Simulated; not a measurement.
Al₃Ni₂ (P-3m1), random displacements

These are results of DFT PBEsol, scalar-relativistic, plane waves, PAW, not measurements. Cutoff 420 eV, Γ-centred 12×12×10 k-points, Gaussian smearing of 0.15 eV. No spin polarisation. A magnetic state may lie lower. Energies are free energies at this smearing, counted from the undisturbed cell; pressure is positive in compression.

The undisturbed cell (relaxed at this level):

```
CELL_PARAMETERS angstrom
4.00314 0.00000 0.00000
-2.00157 3.46682 0.00000
0.00000 0.00000 4.85946
ATOMIC_POSITIONS crystal
Al 0.00000 0.00000 0.00000
Al 0.33333 0.66667 0.64778
Al 0.66667 0.33333 0.35222
Ni 0.33333 0.66667 0.14557
Ni 0.66667 0.33333 0.85443
```

The atoms are displaced (Å, in the unstrained cell):

| atom | ux | uy | uz |
| --- | --- | --- | --- |
| Al1 | -0.154 | -0.449 | -0.076 |
| Al2 | -0.003 | -0.206 | 0.284 |
| Al3 | -0.052 | 0.072 | -0.349 |
| Ni4 | 0.267 | 0.314 | 0.089 |
| Ni5 | -0.058 | 0.269 | 0.053 |

Strain (Voigt, engineering shear): (-0.0208, -0.0119, 0.0106, -0.0173, -0.0059, -0.0174).

Problem. What are the energy change, the stress and the forces?

Solution. ΔE = 1598.1 meV/atom; stress (xx, yy, zz, yz, xz, xy; compression positive) (42.21, 69.74, 36.45, 11.33, -11.19, -0.98) GPa.
```tsv
atom	Fx (eV/Å)	Fy	Fz
Al1	6.87	18.22	0.64
Al2	-1.30	0.73	-3.64
Al3	0.80	-0.62	6.53
Ni4	-8.12	-3.37	3.40
Ni5	1.74	-14.96	-6.93
```

Cost: 1 run of about 2.4 core-minutes, on Intel Xeon Platinum 8375C (Ice Lake) (shared hosts).